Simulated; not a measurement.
Defect calculation, host Si

These are results of an electronic-structure code, DFT PBE, scalar-relativistic, plane waves, PAW, not measurements. Run with 420 eV cutoff, 3×3×3 k-mesh, Gaussian smearing of 0.01 eV, collinear spin in charge +1 alone.

Host crystal, relaxed:

```
Si
1.0
     0.00000    2.73505    2.73505
     2.73505    0.00000    2.73505
     2.73505    2.73505    0.00000
Si
2
Direct
  0.75000 0.75000 0.75000
  0.50000 0.50000 0.50000
```

Supercell of 32 atoms, rows in host cell vectors: -1 3 -1; 3 -1 -1; -1 -1 -1. Atoms relax at the host's cell from a start displaced at random by 0.06 Å near the defect, so other minima may exist. The cell is small, so energies carry finite-size errors of tenths of an eV. The host's Kohn–Sham gap is 0.61 eV. Atoms are taken from and returned to the elements' standard states. Charged cells are corrected for image charges with the computed static dielectric tensor (mean 13.0) and aligned with the host's potential at far atoms (alignment terms reach 0.08 eV; the program doubts the alignment in some charges, where it is up to 0.08 eV). No band-filling term is added, and the Fermi level counts from the host's valence band top.

The defect is a foreign atom on a Si site at (0.750, 0.750, 0.750) of the host cell.

```json
{"charge": "+2", "E_f at the valence band top (eV)": "0.76", "over the neutral state (eV)": "-0.49", "moment (μB)": "0.00", "largest move (Å)": "0.06", "atoms near the site": "4 Si at 2.43 Å"}
{"charge": "+1", "E_f at the valence band top (eV)": "0.85", "over the neutral state (eV)": "-0.41", "moment (μB)": "0.93", "largest move (Å)": "0.09", "atoms near the site": "3 Si at 2.45 Å, 1 Si at 2.46 Å"}
{"charge": "0", "E_f at the valence band top (eV)": "1.26", "over the neutral state (eV)": "0.00", "moment (μB)": "0.00", "largest move (Å)": "0.10", "atoms near the site": "4 Si at 2.47 Å"}
```

Among the charges computed the stable one is +2 at the valence band top, changing to +1 at 0.08 eV, changing to 0 at 0.41 eV. In charge +1 the cell has partly filled bands: a level of the defect may be part filled, the carrier may sit in the host's bands, or levels may cross between the k points, so transitions that involve it are doubtful. Without the alignment that the program doubts, the level (+2/+1) would lie at -0.02 eV, outside the gap, so these runs don't decide whether the defect changes charge there. Fractional moments come from partly filled bands of the small cell.

**Question.** Which element is it? Judge by the nearest distance in charge 0 and covalent radii.
A. Ba
B. S
C. Sr
D. Rb
E. Y

**Answer.** B. The nearest neighbour is Si at 2.47 Å, and the summed covalent radii with Si are 3.26 Å for Ba, 3.31 Å for Rb, 2.16 Å for S, 3.06 Å for Sr, 3.01 Å for Y, so S fits best. Bonds can miss such sums by a tenth of an ångström or more.

Cost: 4 runs of about 44 core-minutes in all, on Intel Xeon Processor @ 2.10GHz (Emerald Rapids) (shared hosts).